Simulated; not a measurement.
## YAgS₂: the change of energy above lowest point with volume scale

All results are calculated. Free energy against uniform scaling of the volume at fixed shape and fractions; periodic cell, basis, potentials, k mesh and filling as listed.

The cell before it is scaled or strained (space group R3m, No. 160):
```
CELL_PARAMETERS angstrom
1.98450 1.14570 6.93950
-1.98450 1.14570 6.93950
0.00000 -2.29150 6.93950
ATOMIC_POSITIONS crystal
Y 0.99962 0.99962 0.99962
Ag 0.14863 0.14863 0.14863
S 0.26581 0.26581 0.26581
S 0.74494 0.74494 0.74494
```

Settings of every row: functional r2SCAN; dispersion none; potentials PAW; wave cutoff 500 eV; density cutoff 2000 eV; k mesh 6x6x6; k shift 0x0x0; occupations fixed; smearing width 0 eV; spin none.

Limits: the cell comes from a prototype or a list of computed structures and needn't be the stable phase.

```csv
row,volume scale,V (Å³/atom),energy above lowest point (meV/atom)
1,0.92,21.774,40.6
2,0.9467,22.406,17.5
3,0.9733,23.036,4.4
4,1,23.668,0
5,1.0267,24.3,?
6,1.0533,24.929,12.9
7,1.08,25.561,28.3
```

Question: what energy above lowest point should row 5 give?

Worked fit of energy above lowest point. Take u = (V_r/V)^(2/3) − 1 with V_r = 23.352 Å³ an atom, which is twice the finite (Eulerian) strain; such expansions in the strain, on which the Birch-Murnaghan equation of state is built, carry the rest volume and the bulk modulus. The shown rows have u = 0.04775, 0.02795, 0.00912, -0.00892, -0.04263, -0.05848. Least squares give energy above lowest point = 1.2 + 241 × u + 12152 × u² + 1766 × u³ meV/atom; a parabola predicts inner rows, each left out in turn, worse (root mean square 0.085 against 0.052 meV/atom). All shown rows lie on it to the printed digit. Its lowest point lies at u = -0.0099, or V = 23.7 Å³ an atom, and the curvature there gives the bulk modulus at fixed shape and fractions, B = (4/9)(1 + u)² E″(u)/V = 71.3 GPa. Letting shape and atoms relax would as a rule lower it, by much in layered, chain or molecular crystals. The withheld row has u = -0.02618, so the fit gives 1.2 + 241 × (-0.02618) + 12152 × (-0.02618)² + 1766 × (-0.02618)³ = 3.2 meV/atom.

The calculation gave 3.2 meV/atom. The fit meets it to the printed digit.

Run times: 7 timed runs behind this (inputs of 4 atoms) took 11 to 12 s of wall time each (median 11 s), on one thread of Intel Xeon Platinum 8259CL (Skylake/Cascade Lake). The hosts were shared, and the program was a development build.
